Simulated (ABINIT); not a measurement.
Write the native input for ABINIT 10.8.3 (patched build) that does the following.

```yaml
Task: equation of state
Functional: BP86
Potentials_or_basis: JTH PAW PBE v2.0 sp
Cutoff: 408 eV
k_mesh: 9 × 9 × 9
Occupations: fermi-dirac, width 0.05 eV
Spin: no spin polarisation
Fine-grid_cutoff: 816.342 eV
Exchange_and_correlation_inside_the_PAW_spheres: full angular mesh (pawxcdev 0, this build's default; the released program takes 1)
```

The system is Pb.

```xyz
1
Lattice="0.0000 2.4750 2.4750 2.4750 0.0000 2.4750 2.4750 2.4750 0.0000" Properties=species:S:1:pos:R:3 pbc="T T T"
Pb    0.0000    0.0000    0.0000
```

The input as run:

run.abi

```
# Datasets: one volume each
ndtset 7
getwfk -1
scalecart1 3*0.9795861087
scalecart2 3*0.9864848297
scalecart3 3*0.9932883884
scalecart4 3*1.0000000000
scalecart5 3*1.0066227096
scalecart6 3*1.0131594038
scalecart7 3*1.0196128224

# Pseudopotentials
pp_dirpath "./"
pseudos "Pb.GGA_PBE-JTH_sp.xml"

# Structure
acell 6.6144323282 6.6144323282 6.6144323282
rprim
     0.0000000000     0.7071067812     0.7071067812
     0.7071067812     0.0000000000     0.7071067812
     0.7071067812     0.7071067812     0.0000000000
ntypat 1
znucl 82
natom 1
typat 1
xred
     0.0000000000     0.0000000000     0.0000000000

# Plane-wave basis
ecut 408.170794 eV
pawecutdg 30.0

# k points
kptopt 1
ngkpt 9 9 9
nshiftk 1
shiftk 0.0 0.0 0.0

# Exchange and correlation
ixc -106132

# Bands and occupations
nband 6
occopt 3
tsmear 0.05 eV

# SCF cycle
nstep 100
tolvrs 1.0e-9

# Output
iomode 3
prtwf 1
prtden 0
prteig 0
prtebands 0
enunit 1
```

Potentials or basis: JTH PAW PBE v2.0 sp.

Launch:

```bash
$ abinit run.abi > log 2>&1
```

It gave:

| Property | Result |
| --- | --- |
| Equilibrium volume | 32.15 Å³/atom (rough: see the caveat) |
| Bulk modulus | 39 GPa (rough) |

Caveat: pressures at fixed basis lie under the slope of the energies; the minimum lies near or beyond the end of the volumes run; the PAW data sets were made with another functional, which shifts forces and pressure a little; this set keeps more shells in the core, which shifts pressures and gaps.

Wall time 28 s on 1 thread of Arm Neoverse V2 (shared host), peak memory 0.13 GiB.
